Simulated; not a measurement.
The cell below derives from a database structure.

Input and command of a plane-wave DFT calculation:

```yaml
crystal:
  lattice:
    - [3.4540509235, 0.0, 0.0]
    - [-1.7270254617, 2.9912958457, 0.0]
    - [0.0, 0.0, 39.7244313407]
  atoms:
    - { symbol: Te, position: [0.3333333333, 0.6666666667, 0.7082785608] }
    - { symbol: Te, position: [0.6666666667, 0.3333333333, 0.0489441938] }
    - { symbol: Te, position: [0.6666666667, 0.3333333333, 0.4182493669] }
    - { symbol: Te, position: [0.6666666667, 0.3333333333, 0.1419868592] }
    - { symbol: Te, position: [0.6666666667, 0.3333333333, 0.5113080303] }
    - { symbol: Te, position: [0.3333333333, 0.6666666667, 0.6152592141] }
    - { symbol: Mo, position: [0.3333333333, 0.6666666667, 0.0954417564] }
    - { symbol: Mo, position: [0.3333333333, 0.6666666667, 0.4647912774] }
    - { symbol: Mo, position: [0.6666666667, 0.3333333333, 0.2809004115] }
    - { symbol: Mo, position: [0.6666666667, 0.3333333333, 0.6617862812] }
    - { symbol: S, position: [0.3333333333, 0.6666666667, 0.3182541752] }
    - { symbol: S, position: [0.3333333333, 0.6666666667, 0.2435478432] }
basis:
  ecutwfc: 420
kpoints:
  mp_grid: { grid: [12, 12, 1] }
hamiltonian:
  xc: pbe
scf:
  occupations: { method: gaussian, width: 0.1 }
output:
  forces: true
  stress: true
  eigenvalues: true
  write_density: true
  write_potential: true
  elf: true
  volumetric_format: npy
relax:
  adjacent_minimum: "off"
  f_tol: 0.01
  max_steps: 80
  cell: { stress_tol: 0.05 }
```

```bash
dft run input.yaml --threads 4 --pin off --max-ram 8192MiB --backend cpu --events-out ev --progress --plain --runs-dir out
```

Processor: AMD EPYC 7R43 64-Core Processor (Zen 3), 4 threads, on a host shared with other jobs.

Problem. Estimate time, memory and problem size.

Solution. About 2.3 min, peak memory 1.5 GiB. It solves 99 bands at 19 k points (after reduction by symmetry) with about 7933 plane waves (on the last cell), in 43 SCF iterations over 4 ionic steps.
